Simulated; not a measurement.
The system is Ti2AlC.

```xyz
8
Lattice="3.0574 0.0000 0.0000 -1.5287 2.6478 0.0000 0.0000 0.0000 13.6860" Properties=species:S:1:pos:R:3 pbc="T T T"
Ti    0.0000    1.7652    5.6932
Ti    1.5287    0.8826   12.5362
Ti    1.5287    0.8826    7.9928
Ti    0.0000    1.7652    1.1498
Al    1.5287    0.8826    3.4215
Al    0.0000    1.7652   10.2645
C     0.0000    0.0000    6.8430
C     0.0000    0.0000    0.0000
```

The cell comes from a database or a generator and needn't be the stable form of this composition.

* Program: an electronic-structure code
* Task: relaxation of cell and atoms
* Functional: LDA
* Potentials or basis: built-in PAW
* Cutoff: 420 eV (not typed: the program's choice for these potentials)
* k mesh: 10 × 10 × 2
* Occupations: fermi-dirac, width 0.05 eV
* Spin: no spin polarisation

At the start: volume 13.85 Å³/atom.

Task: How do energy, volume and symmetry change on relaxing?

Result: It ends after 8 steps and the volume is 13.29 Å³/atom (-4.1 %); space group P6_3/mmc (No. 194, to 0.05 Å).

The path:
| step | energy change (eV) | largest force (eV/Å) | volume (Å³) |
| --- | --- | --- | --- |
| 1 | 0.0000 | 0.5456 | 110.80 |
| 2 | -0.0946 | 0.3131 | 104.75 |
| 3 | -0.1151 | 0.0062 | 106.44 |
| 4 | -0.1153 | 0.0086 | 106.33 |
| 5 | -0.1154 | 0.0001 | 106.34 |
| 6 | -0.1119 | 0.0002 | 106.34 |
| 7 | -0.1119 | 0.0001 | 106.30 |
| 8 | -0.1119 | 0.0001 | 106.30 |

Final structure:
```
Ti Al C
1.0
     3.01388    0.00000    0.00000
    -1.50694    2.61010    0.00000
     0.00000    0.00000   13.51311
Ti Al C
4 2 2
Direct
  0.33333 0.66667 0.41647
  0.66667 0.33333 0.91647
  0.66667 0.33333 0.58353
  0.33333 0.66667 0.08353
  0.66667 0.33333 0.25000
  0.33333 0.66667 0.75000
  0.00000 0.00000 0.50000
  0.00000 0.00000 0.00000
```

Caveat: the plane-wave basis is chosen anew once the cell has moved, so the energies of steps on either side of that aren't comparable; the PAW data sets come from PBE, with cores solved anew for the run's functional, which leaves a small shift of forces and pressure.

Timing: the LDA cell relaxation behind this (8 atoms in its input) took 15 s on 4 threads of Arm Neoverse V2, with a peak memory of 0.5 GiB. The command was `dft run input.yaml --threads 4 --pin off --max-ram 11264MiB --backend cpu --events-out ev --progress --plain --runs-dir out`. The host was shared with other jobs. The program was a development build.
